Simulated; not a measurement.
All numbers below come from DFT PBE, scalar-relativistic, plane waves, PAW. Settings: cutoff 420 eV, Γ-centred meshes spaced at most about 0.3 Å⁻¹, and about 0.25 Å⁻¹ or finer for metals (2π included), Gaussian smearing. No spin polarisation.

All energies are static (0 K, no zero-point motion).

Two relaxed structures of HfGa2:

A.

Space group P4/nmm:1 (No. 129). a = 3.896 Å, b = 3.896 Å, c = 7.056 Å, α = 90.00°, β = 90.00°, γ = 90.00°
| atom | site | symmetry | x | y | z |
| --- | --- | --- | --- | --- | --- |
| Hf | 2c | 4mm | 0.5000 | 0.0000 | 0.6672 |
| Ga | 2a | -4m2 | 0.0000 | 0.0000 | 0.0000 |
| Ga | 2c | 4mm | 0.5000 | 0.0000 | 0.2844 |

B.

Space group P6/mmm (No. 191). a = 4.128 Å, b = 4.128 Å, c = 3.587 Å, α = 90.00°, β = 90.00°, γ = 120.00°
```
atom  site  symmetry       x       y       z
  Hf    1a     6/mmm  0.0000  0.0000  0.0000
  Ga    2d      -6m2  0.3333  0.6667  0.5000
```

Question: Which would you expect to be lower, and how large is the difference?

Answer: A is lower, by 14 meV/atom. A has the Cu2Sb type, space group P4/nmm (No. 129), 17.8 Å³/atom and no gap on its mesh; B has the AlB2 type, space group P6/mmm (No. 191), 17.6 Å³/atom and no gap. Counting all near atoms (those within 1.25 times the shortest distance at each site; a plus sign parts nearer from farther groups; a slash parts the counts of unlike sites), A has Hf 9, Ga 9/12 and B has Hf 12+2, Ga 3. Both come from invented guesses. The lowest form computed isn't among them: it has Hf and Ga ordered on fcc sites, space group I4_1/amd (No. 141), 17.7 Å³/atom, is reached from a Materials Project cell and lies 140 meV/atom below the best shown.

The k mesh leaves some 4 meV/atom of noise in the energy of each metallic cell. These runs have no spin–orbit coupling, which can matter for Hf. Cells relaxed within their symmetry can be saddle points. Some candidate types were left out of the draw beforehand, so a known form may be missing.
